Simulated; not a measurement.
The calculation used an electronic-structure code, DFT PBE, scalar-relativistic, plane waves, PAW. Settings: cutoff 420 eV, Γ-centred meshes spaced at most about 0.3 Å⁻¹, and about 0.25 Å⁻¹ or finer for metals (2π included), Gaussian smearing. No spin polarisation.

Each guess is relaxed in cell and atoms at zero pressure, on a coarse mesh first where it starts far from rest and then on a converged one. The steps can't lower the symmetry of the start, but it can rise. Energies are static (0 K, no zero-point motion).

Two unrelaxed guesses for Hf2S:

A.

```yaml
crystal:
  lattice:
    - [3.26152, 0.00000, 0.00000]
    - [0.00000, 3.26152, 0.00000]
    - [0.00000, 0.00000, 6.51936]
  atoms:
    - { symbol: Hf, position: [0.00000, 0.00000, 0.80885] }
    - { symbol: Hf, position: [0.00000, 0.00000, 0.19115] }
    - { symbol: S, position: [0.00000, 0.00000, 0.50000] }
```

B.

```yaml
crystal:
  lattice:
    - [3.39800, 0.00000, 0.00000]
    - [-1.69900, 2.94276, 0.00000]
    - [0.00000, 0.00000, 7.67185]
  atoms:
    - { symbol: Hf, position: [0.00000, 0.00000, 0.78080] }
    - { symbol: Hf, position: [0.00000, 0.00000, 0.21920] }
    - { symbol: S, position: [0.00000, 0.00000, 0.50000] }
```

Question: Where do they end, and which end is lower?

Answer: B ends lower, by 0.32 eV/atom. A: P4/mmm at 23.1 Å³/atom → P4/mmm at 23.7 Å³/atom; B: P6/mmm at 25.6 Å³/atom → P6/mmm at 23.1 Å³/atom. Counting S atoms around Hf (those within 1.25 times the shortest such distance or 1.15 times the sum of covalent radii), the end of A and the end of B both have Hf 1. End of A. Conventional cell: a = 2.990 Å, c = 7.944 Å. Hf has 1 S at 2.39 Å and 5 Hf at 2.99–3.16 Å; S is surrounded by 2 Hf at 2.39 Å and 4 S at 2.99 Å. End of B. Conventional cell: a = 3.202 Å, c = 7.790 Å. Hf has 1 S at 2.35 Å and 7 Hf at 3.10–3.20 Å; S has 2 Hf at 2.35 Å.

Ends held by symmetry can be saddle points. Neither end is the lowest form computed: that has space group P6_3/mmc (No. 194), is reached from a Materials Project cell and lies 1.14 eV/atom below the better end. Even the lowest of the cells shown lies +0.12 eV/atom against the elements. These runs have no spin–orbit coupling, which can matter for Hf. Some types were kept out of the candidates beforehand, so the set may lack a known form.
